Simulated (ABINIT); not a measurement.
# Li2O (Fm-3m) in ABINIT: a series of runs, part 2 of 2

ABINIT 10.8.3 (patched build). The steps go on from the part before.

### 3 Band structure, LDA

The input, run.abi:

```
ndtset 2

pp_dirpath "./"
pseudos "O.LDA_PW-JTH.xml, Li.LDA_PW-JTH.xml"

acell 6.2184632232 6.2184632232 6.2184632232
rprim
     0.0000000000     0.7071067812     0.7071067812
     0.7071067812     0.0000000000     0.7071067812
     0.7071067812     0.7071067812     0.0000000000
ntypat 2
znucl 8 3
natom 3
typat 1 2 2
xred
     0.0000000000     0.0000000000     0.0000000000
     0.2500000000     0.2500000000     0.2500000000
     0.7500000000     0.7500000000     0.7500000000

ecut 23.0
pawecutdg 45.0

ixc 7

occopt 3
tsmear 0.05 eV

nstep 100

iomode 3
prtwf 0
prteig 0
prtebands 0
enunit 1
prtden1 1

kptopt1 1
ngkpt1 10 10 10
nshiftk1 1
shiftk1 0.0 0.0 0.0
nband1 10
tolvrs1 1.0e-9

iscf2 -2
getden2 1
nband2 16
nbdbuf2 4
tolwfr2 1.0e-11
kptopt2 -9
ndivsm2 6
prteig2 1
kptbounds2
     0.0000000000     0.0000000000     0.0000000000
     0.5000000000     0.0000000000     0.5000000000
     0.5000000000     0.2500000000     0.7500000000
     0.3750000000     0.3750000000     0.7500000000
     0.0000000000     0.0000000000     0.0000000000
     0.5000000000     0.5000000000     0.5000000000
     0.6250000000     0.2500000000     0.6250000000
     0.5000000000     0.2500000000     0.7500000000
     0.5000000000     0.5000000000     0.5000000000
     0.3750000000     0.3750000000     0.7500000000
```

Potentials or basis: JTH PAW LDA v2.0.

Command:

```sh
abinit run.abi > log 2>&1
```

run.abo:

```text
.Version 10.8.3 of ABINIT
 DATASET    1 : space group Fm -3 m (#225); Bravais cF (face-center cubic)
================================================================================
 Values of the parameters that define the memory need for DATASET  1.
     intxc =       0    ionmov =       0      iscf =      17    lmnmax =       9
     lnmax =       5     mgfft =      30  mpssoang =       2    mqgrid =    3001
     natom =       3  nloc_mem =       2    nspden =       1   nspinor =       1
    nsppol =       1      nsym =      48    n1xccc =       1    ntypat =       2
    occopt =       3   xclevel =       1
       mpw =         914          nfft =       27000          nkpt =          47
 PAW method is used; the additional fine FFT grid is defined by:
   mgfftf=        40    nfftf =     64000
================================================================================
================================================================================

 DATASET    2 : space group Fm -3 m (#225); Bravais cF (face-center cubic)
================================================================================
 Values of the parameters that define the memory need for DATASET  2.
     intxc =       0    ionmov =       0      iscf =      -2    lmnmax =       9
     lnmax =       5     mgfft =      30  mpssoang =       2    mqgrid =    3001
     natom =       3  nloc_mem =       2    nspden =       1   nspinor =       1
    nsppol =       1      nsym =      48    n1xccc =       1    ntypat =       2
    occopt =       3   xclevel =       1
       mpw =         918          nfft =       27000          nkpt =         103
 PAW method is used; the additional fine FFT grid is defined by:
   mgfftf=        40    nfftf =     64000
================================================================================
================================================================================

--------------------------------------------------------------------------------
------------- Echo of variables that govern the present computation ------------
--------------------------------------------------------------------------------
 -outvars: echo values of preprocessed input variables --------
            acell      6.2184632232E+00  6.2184632232E+00  6.2184632232E+00 Bohr
              amu      1.59994000E+01  6.94100000E+00
             ecut      2.30000000E+01 Hartree
           enunit           1
           getden1          0
           getden2          1
             iscf1         17
             iscf2         -2
                       outvar_i_n : Printing only first  50 k-points.
              ixc           7
           jdtset        1    2
                       outvar_i_n : Printing only first  50 k-points.
           kptopt1          1
           kptopt2         -9
         kptrlatt       10    0    0      0   10    0      0    0   10
          kptrlen1     6.21846322E+01
          kptrlen2     3.00000000E+01
            natom           3
            nband1         10
            nband2         16
           nbdbuf1          0
           nbdbuf2          4
           ndtset           2
           ndivsm1          0
           ndivsm2          6
            ngfft          30      30      30
          ngfftdg          40      40      40
             nkpt1         47
             nkpt2        103
            nstep         100
             nsym          48
           ntypat           2
           occopt           3
        pawecutdg      4.50000000E+01 Hartree
        prtebands           0
           prteig1          0
           prteig2          1
[... 906 lines left out ...]
lattice_vectors:
- [  0.0000000,   4.3971175,   4.3971175, ]
- [  4.3971175,   0.0000000,   4.3971175, ]
- [  4.3971175,   4.3971175,   0.0000000, ]
lattice_lengths: [   6.21846,    6.21846,    6.21846, ]
lattice_angles: [ 60.000,  60.000,  60.000, ] # degrees, (23, 13, 12)
lattice_volume:   1.7003339E+02
convergence: {deltae:  0.000E+00, res2:  0.000E+00, residm:  9.996E-12, diffor:  0.000E+00, }
etotal    :  -3.11017603E+01
entropy   :   0.00000000E+00
fermie    :   9.39249625E-02
cartesian_stress_tensor: null
pressure_GPa: null
xred      :
- [  0.0000E+00,   0.0000E+00,   0.0000E+00,  O]
- [  2.5000E-01,   2.5000E-01,   2.5000E-01, Li]
- [  7.5000E-01,   7.5000E-01,   7.5000E-01, Li]
cartesian_forces: null
force_length_stats: {min: null, max: null, mean: null, }
...

 Integrated electronic density in atomic spheres:
 ------------------------------------------------
 Atom  Sphere_radius  Integrated_density
    1        1.41465          4.49894464
    2        1.60265          2.13344381
    3        1.60265          2.13344381

================================================================================

 ----iterations are completed or convergence reached----

 Mean square residual over all n,k,spin=   38.313E-13; max=  99.961E-13
 reduced coordinates (array xred) for    3 atoms
       0.000000000000      0.000000000000      0.000000000000
       0.250000000000      0.250000000000      0.250000000000
       0.750000000000      0.750000000000      0.750000000000

 cartesian coordinates (angstrom) at end:
    1      0.00000000000000     0.00000000000000     0.00000000000000
    2      1.16342719018483     1.16342719018483     1.16342719018483
    3      3.49028157055450     3.49028157055450     3.49028157055450
 length scales=  6.218463223200  6.218463223200  6.218463223200 bohr
              =  3.290669022323  3.290669022323  3.290669022323 angstroms
 Eigenvalues (   eV  ) for nkpt= 103  k points:
 kpt#   1, nband= 16, wtk=  1.00000, kpt=  0.0000  0.0000  0.0000 (reduced coord)
 -42.19449  -41.84921  -15.35497   -0.25864   -0.25864   -0.25864    4.79756   11.18998
  11.18998   11.18998   18.27289   18.27289   18.27289   20.80603   20.80603   26.88578
 kpt#   2, nband= 16, wtk=  1.00000, kpt=  0.0294  0.0000  0.0294 (reduced coord)
 -42.19335  -41.85047  -15.35280   -0.28493   -0.27248   -0.27248    4.83016   11.19804
  11.19804   11.21513   17.88808   18.33044   18.33044   20.82995   21.20067   26.54574
 kpt#   3, nband= 16, wtk=  1.00000, kpt=  0.0588  0.0000  0.0588 (reduced coord)
 -42.18996  -41.85295  -15.34634   -0.36001   -0.31327   -0.31327    4.92271   11.22260
  11.22260   11.29025   17.10896   18.50128   18.50128   20.90171   21.96931   26.30407
 kpt#   4, nband= 16, wtk=  1.00000, kpt=  0.0882  0.0000  0.0882 (reduced coord)
 -42.18403  -41.85739  -15.33581   -0.47482   -0.37896   -0.37896    5.06075   11.26452
  11.26452   11.41428   16.26718   18.78001   18.78001   21.02129   22.64041   26.40650
 kpt#   5, nband= 16, wtk=  1.00000, kpt=  0.1176  0.0000  0.1176 (reduced coord)
 -42.17657  -41.86281  -15.32156   -0.61733   -0.46631   -0.46631    5.22294   11.32486
  11.32486   11.58537   15.46888   19.15787   19.15787   21.18872   22.92852   26.68840
 kpt#   6, nband= 16, wtk=  1.00000, kpt=  0.1471  0.0000  0.1471 (reduced coord)
 -42.16721  -41.86943  -15.30408   -0.77539   -0.57125   -0.57125    5.38462   11.40432
[... 278 lines left out ...]
 -42.01091  -42.00016  -15.11175   -2.69981   -1.33546   -1.05337    7.23890    9.90127
  12.17849   12.89992   16.58441   17.30271   22.10542   23.91829   24.79218   25.55796
 kpt# 100, nband= 16, wtk=  1.00000, kpt=  0.4125  0.4125  0.6750 (reduced coord)
 -42.01345  -41.99611  -15.10481   -2.59449   -1.48528   -1.14118    6.91908   10.13693
  12.33681   13.15552   16.48944   17.52791   22.00502   23.84238   24.85191   25.76784
 kpt# 101, nband= 16, wtk=  1.00000, kpt=  0.4000  0.4000  0.7000 (reduced coord)
 -42.01666  -41.99147  -15.09887   -2.48402   -1.61723   -1.22448    6.61128   10.39118
  12.46053   13.35986   16.38263   17.83423   21.84538   23.73039   24.95460   25.96598
 kpt# 102, nband= 16, wtk=  1.00000, kpt=  0.3875  0.3875  0.7250 (reduced coord)
 -42.02119  -41.98620  -15.09462   -2.37746   -1.71704   -1.29902    6.32344   10.65512
  12.54359   13.51067   16.25242   18.21770   21.63152   23.58202   25.09936   26.14321
 kpt# 103, nband= 16, wtk=  1.00000, kpt=  0.3750  0.3750  0.7500 (reduced coord)
 -42.02652  -41.98001  -15.09265   -2.28908   -1.76704   -1.36107    6.06325   10.91811
  12.58663   13.61152   16.08756   18.66443   21.37584   23.41882   25.27812   26.28958

== END DATASET(S) ==============================================================
================================================================================

 -outvars: echo values of variables after computation  --------
            acell      6.2184632232E+00  6.2184632232E+00  6.2184632232E+00 Bohr
           etotal1    -3.1101760299E+01
            fcart1    -6.0798055731E-31  5.0831161349E-31  2.8903993708E-31
                      -6.9768260675E-32 -3.2890751461E-31 -2.4917235955E-31
                       6.7774881799E-31 -1.7940409888E-31 -3.9867577529E-32
            rprim      0.0000000000E+00  7.0710678120E-01  7.0710678120E-01
                       7.0710678120E-01  0.0000000000E+00  7.0710678120E-01
                       7.0710678120E-01  7.0710678120E-01  0.0000000000E+00
           strten1     2.7189689948E-04  2.7189689948E-04  2.7189689948E-04
                       0.0000000000E+00  0.0000000000E+00  0.0000000000E+00
           xangst      0.0000000000E+00  0.0000000000E+00  0.0000000000E+00
                       1.1634271902E+00  1.1634271902E+00  1.1634271902E+00
                       3.4902815706E+00  3.4902815706E+00  3.4902815706E+00
             xred      0.0000000000E+00  0.0000000000E+00  0.0000000000E+00
                       2.5000000000E-01  2.5000000000E-01  2.5000000000E-01
                       7.5000000000E-01  7.5000000000E-01  7.5000000000E-01
 Calculation completed.
```

Wall time 29 s (1 thread of Arm Neoverse V2, shared host); peak memory 0.1 GiB.

What came out:

| Item | Value |
| --- | --- |
| Free energy | -846.3220 eV |
| Pressure | -8.0 GPa |
| Band gap on the k mesh | 4.75 eV, indirect (least direct gap 5.06 eV) |
| Band gap along the path | 4.75 eV, indirect (least direct gap 5.06 eV) |
| Valence electrons inside the program's atomic spheres | O 4.50; Li 2.13 |

Levels at the corners of the path, in eV from the valence-band top:
```
point  band 3  band 4  band 5  band 6  band 7  band 8  band 9  band 10
    Γ  -15.10    0.00    0.00    0.00    5.06   11.45   11.45    11.45
    X  -14.84   -1.59   -1.40   -1.40    4.75   13.05   13.05    14.26
    W  -14.83   -1.85   -1.49   -1.49    6.96   10.00   13.64    13.64
    K  -14.83   -2.03   -1.51   -1.10    6.32   11.18   12.85    13.87
    Γ  -15.10    0.00    0.00    0.00    5.06   11.45   11.45    11.45
    L  -14.88   -2.77   -0.45   -0.45    8.94    9.43   11.66    11.66
    U  -14.83   -2.03   -1.51   -1.10    6.32   11.18   12.85    13.87
    W  -14.83   -1.85   -1.49   -1.49    6.96   10.00   13.64    13.64
    L  -14.88   -2.77   -0.45   -0.45    8.94    9.43   11.66    11.66
    K  -14.83   -2.03   -1.51   -1.10    6.32   11.18   12.85    13.87
```
